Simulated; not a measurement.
The system is LaB2Rh3.

```
La Rh B
1.0
     5.48300    0.00000    0.00000
    -2.74150    4.74842    0.00000
     0.00000    0.00000    3.14100
La Rh B
1 3 2
Cartesian
  0.0000 0.0000 0.0000
  -1.3707 2.3742 1.5705
  1.3707 2.3742 1.5705
  2.7415 0.0000 1.5705
  2.7415 1.5828 0.0000
  0.0000 3.1656 0.0000
```

Base run:

```yaml
Program: an electronic-structure code
Functional: r2SCAN
Potentials_or_basis: built-in PAW
Cutoff: "500 eV (not typed: the program's choice for these potentials)"
k_mesh: 6 × 6 × 9
Occupations: fermi-dirac, width 0.05 eV
Spin: no spin polarisation
```

Its results: band gap on the k mesh none (metal or under the smearing width); pressure 0.3 GPa.

Problem. The run is repeated on the same cell with these changes: functional from r2SCAN to LDA; cutoff from 500 eV (not typed: the program's choice for these potentials) to 420 eV (not typed: the program's choice for these potentials). What comes out?

Solution. Band gap on the k mesh none (metal or under the smearing width); pressure -8.6 GPa.

Caveats: the PAW data sets come from PBE, with cores solved anew for the run's functional, which leaves a small shift of forces and pressure; the density of states is complete only up to the lowest level of the last band computed; the magnetic or orbital state may not be the lowest (some runs).

Of two timed runs behind this (inputs of 6 atoms), the shorter needed 13 s of wall time and the longer 25 s, on 2 threads of Arm Neoverse V2. Launch command: `dft run input.yaml --threads 2 --pin off --max-ram 5632MiB --backend cpu --events-out ev --progress --plain --runs-dir out`. The hosts were shared with other jobs. The program was a development build.
